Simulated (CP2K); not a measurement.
Wanted: an ASE script for a CP2K 2026.2 run.

- Task: single point
- Functional: PBE
- Potentials or basis: GTH_POTENTIALS Zr GTH-PBE-q12, C GTH-PBE-q4; DZVP-MOLOPT-SR-GTH basis
- Density cutoff: 6123 eV
- k mesh: 7 × 7 × 7
- Occupations: fermi-dirac, width 0.05 eV
- Spin: no spin polarisation
- SCF solver: diagonalisation with k points
- Quickstep method: GPW
- EPS_DEFAULT: 1.0E-9
- EPS_SCF: 1.0E-6
- MAX_SCF: 100
- SCF_GUESS: ATOMIC
- Mesh centred on Gamma: yes
- CHOLESKY: OFF
- EPS_EIGVAL: 1.0E-7
- MIXING METHOD: BROYDEN_MIXING
- MIXING ALPHA: 0.4
- MIXING BETA (1/bohr): 1.5
- NBUFFER: 8
- NGRIDS: 4
- REL_CUTOFF (Ry): 60
- Basis sets: Zr DZVP-MOLOPT-SR-GTH-q12, C DZVP-MOLOPT-SR-GTH-q4
- Potentials: Zr GTH-PBE-q12 of GTH_POTENTIALS, C GTH-PBE-q4 of GTH_POTENTIALS
- ADDED_MOS: [13]
- CUTOFF of the grids: 450 Ry

The structure of ZrC lies in POSCAR:

```
ZrC
1.0
    3.3446150750      0.0000000000      0.0000000000
    1.6723075375      2.8965216208      0.0000000000
    1.6723075375      0.9655072069      2.7308667733
Zr C
1 1
Direct
    0.5000000000      0.5000000000      0.5000000000
    0.0000000000      0.0000000000      0.0000000000
```

These files were run (other wordings do the same):

zrc_scf.py

```python
from ase.io import read
from ase.calculators.cp2k import CP2K

atoms = read('POSCAR', format='vasp')

inp = """
&FORCE_EVAL
  &DFT
    BASIS_SET_FILE_NAME BASIS_MOLOPT
    POTENTIAL_FILE_NAME GTH_POTENTIALS
    &MGRID
      CUTOFF 450
      REL_CUTOFF 60
      NGRIDS 4
    &END MGRID
    &QS
      METHOD GPW
      EPS_DEFAULT 1.0E-9
    &END QS
    &KPOINTS
      SCHEME MONKHORST-PACK 7 7 7
      GAMMA_CENTERED T
    &END KPOINTS
    &SCF
      SCF_GUESS ATOMIC
      EPS_SCF 1.0E-6
      MAX_SCF 100
      ADDED_MOS 13
      CHOLESKY OFF
      EPS_EIGVAL 1.0E-7
      &DIAGONALIZATION ON
        ALGORITHM STANDARD
      &END DIAGONALIZATION
      &MIXING ON
        METHOD BROYDEN_MIXING
        ALPHA 0.4
        BETA 1.5
        NBUFFER 8
      &END MIXING
      &SMEAR ON
        METHOD FERMI_DIRAC
        ELECTRONIC_TEMPERATURE [K] 580.226
      &END SMEAR
    &END SCF
    &XC
      &XC_FUNCTIONAL
        &GGA_X_PBE
        &END GGA_X_PBE
        &GGA_C_PBE
        &END GGA_C_PBE
      &END XC_FUNCTIONAL
    &END XC
    &PRINT
      &KPOINTS ON
      &END KPOINTS
      &MULLIKEN ON
        &EACH
          QS_SCF 0
          GEO_OPT 0
          CELL_OPT 0
          MD 0
        &END EACH
        ADD_LAST NUMERIC
      &END MULLIKEN
      &MO ON
        ENERGIES T
        OCCUPATION_NUMBERS T
        &EACH
          QS_SCF 0
          GEO_OPT 0
          CELL_OPT 0
          MD 0
        &END EACH
        ADD_LAST NUMERIC
      &END MO
    &END PRINT
  &END DFT
  &SUBSYS
    &KIND Zr
      BASIS_SET DZVP-MOLOPT-SR-GTH-q12
      POTENTIAL GTH-PBE-q12
    &END KIND
    &KIND C
      BASIS_SET DZVP-MOLOPT-SR-GTH-q4
      POTENTIAL GTH-PBE-q4
    &END KIND
    &PRINT
      &ATOMIC_COORDINATES ON
      &END ATOMIC_COORDINATES
      &CELL ON
      &END CELL
    &END PRINT
  &END SUBSYS
  &PRINT
    &FORCES ON
    &END FORCES
  &END PRINT
&END FORCE_EVAL
"""
calc = CP2K(command='cp2k.psmp -s', label='zrc_scf', inp=inp, print_level='LOW', stress_tensor=True,
            basis_set=None, basis_set_file=None, pseudo_potential=None, potential_file=None,
            xc=None, cutoff=None, max_scf=None, uks=None, multiplicity=None, poisson_solver=None, force_eval_method='Quickstep')
atoms.calc = calc

print('energy (eV):', atoms.get_potential_energy())
print('forces (eV/A):')
print(atoms.get_forces())
print('stress (eV/A^3, Voigt):', atoms.get_stress())
```

Potentials or basis: GTH_POTENTIALS Zr GTH-PBE-q12, C GTH-PBE-q4; DZVP-MOLOPT-SR-GTH basis.

The run is started by

```console
$ OMP_NUM_THREADS=1 python zrc_scf.py
```

It gave:

```
Pressure               : -4.2 GPa
Band gap on the k mesh : none (metal or under the smearing width)
Mulliken charges       : Zr +0.27; C -0.27 e
```

Caveat: Mulliken charges move with the basis; the basis of atomic orbitals isn't converged, which shifts pressures, moduli and gaps.

It took 49 s on 1 thread of Arm Neoverse V2 (shared host), peak memory 0.28 GiB.
